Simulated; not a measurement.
Crystal: YbCu2Si2.

```
Yb Cu Si
1.0
    -2.01830    2.01830    4.90160
     2.01830   -2.01830    4.90160
     2.01830    2.01830   -4.90160
Yb Cu Si
1 2 2
Direct
  0.00000 0.00000 0.00000
  0.25000 0.75000 0.50000
  0.75000 0.25000 0.50000
  0.38076 0.38076 0.00000
  0.61924 0.61924 0.00000
```

The cell comes from a database or a generator and needn't be the stable form of this composition.

Base run:

| Property | Result |
| --- | --- |
| Program | unnamed code |
| Functional | PBEsol |
| Potentials or basis | built-in PAW |
| Cutoff | 420 eV |
| Density cutoff | 1680 eV |
| k mesh | 9 × 9 × 9 |
| Occupations | fermi-dirac, width 0.05 eV |
| Spin | collinear spin, ferromagnetic start |
| Starting moments | [1.0, 0.6, 0.6, 0.0, 0.0] μB |

Its results: band gap on the k mesh none (metal or under the smearing width); pressure -5.0 GPa; net moment 0.00 μB per cell; largest force 0.149 eV/Å.

The run is repeated on the same cell with these changes: functional from PBEsol to r2SCAN; cutoff from 420 eV to 500 eV; density cutoff from 1680 eV to 2000 eV. What comes out?

Band gap on the k mesh none (metal or under the smearing width); pressure -2.9 GPa; net moment 0.18 μB per cell; site moments Yb +0.17; Cu +0.00; Si +0.00 μB; largest force 0.061 eV/Å.

Caveats: spin-orbit coupling is left out, which moves the levels of the heavy elements; without U or exact exchange the f levels are misplaced, which can close gaps and shift moments and volumes; the PAW data sets come from PBE, with cores solved anew for the run's functional, which leaves a small shift of forces and pressure; the magnetic or orbital state may not be the lowest (some runs).

Not every run made on this cell is shown here.

Wall times with 5 atoms in the input: PBEsol single point, 40 s on one thread of Intel Xeon at 2.3 GHz; r2SCAN band structure, 2.8 min on 2 threads of Arm Neoverse V1. Launch command of the longer: `dft run input.yaml --threads 2 --pin off --max-ram 5632MiB --backend cpu --events-out ev --progress --plain --runs-dir out`. This isn't a like-for-like benchmark. The hosts were shared with other jobs. The program was a development build.
